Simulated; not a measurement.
Theory: DFT PBE, scalar-relativistic, plane waves, PAW, and for the lanthanide a 4f-in-core norm-conserving potential. Settings: cutoff 690 eV, Γ-centred meshes spaced at most about 0.3 Å⁻¹, and about 0.25 Å⁻¹ or finer for metals (2π included), Gaussian smearing. No spin polarisation.

Temperature and zero-point effects are left out.

Compare these two cells of Tb2Tl, each relaxed at this level.

A.

```
CELL_PARAMETERS angstrom
0.00000 3.67749 3.67749
3.67749 0.00000 3.67749
3.67749 3.67749 0.00000
ATOMIC_POSITIONS crystal
Tb 0.25000 0.25000 0.25000
Tb 0.75000 0.75000 0.75000
Tl 0.00000 0.00000 0.00000
```

B.

```
CELL_PARAMETERS angstrom
5.27448 0.00000 0.00000
-2.63724 4.56783 0.00000
0.00000 0.00000 3.67989
ATOMIC_POSITIONS crystal
Tb 0.33333 0.66667 0.27006
Tb 0.66667 0.33333 0.72994
Tl 0.00000 0.00000 0.00000
```

Question: Which would you expect to be lower, and how large is the difference?

Answer: B is lower, by 97 meV/atom. A has the fluorite type, space group Fm-3m (No. 225), 33.2 Å³/atom and no gap on its mesh; B has space group P-3m1 (No. 164), 29.6 Å³/atom and no gap. Counting all near atoms (those within 1.25 times the shortest distance at each site; a plus sign parts nearer from farther groups), A has Tb 4+6, Tl 8 and B has Tb 11, Tl 6+2. The denser one is the lower, and pressure would at first widen the difference. In A, around Tb lie 4 Tl at 3.18 Å and 6 Tb at 3.68 Å; Tl is surrounded by 8 Tb at 3.18 Å. In B, around Tb lie 3 Tl at 3.20 Å, 8 Tb at 3.48–3.68 Å and 3 Tl at 4.06 Å; Tl has 6 Tb at 3.20 Å, 2 Tl at 3.68 Å and 6 Tb at 4.06 Å. Both come from invented guesses. The lowest form computed isn't among them: it has the Ni2In type, space group P6_3/mmc (No. 194), 28.7 Å³/atom, is reached from a cell as deposited in COD and lies 124 meV/atom below the best shown.

These runs have no spin–orbit coupling, which can matter for Tl. Cells relaxed within their symmetry can be saddle points. Some types were kept out of the candidates beforehand, so the set may lack a known form.

The lanthanide is trivalent by construction, without f bands, f moments or other valences.
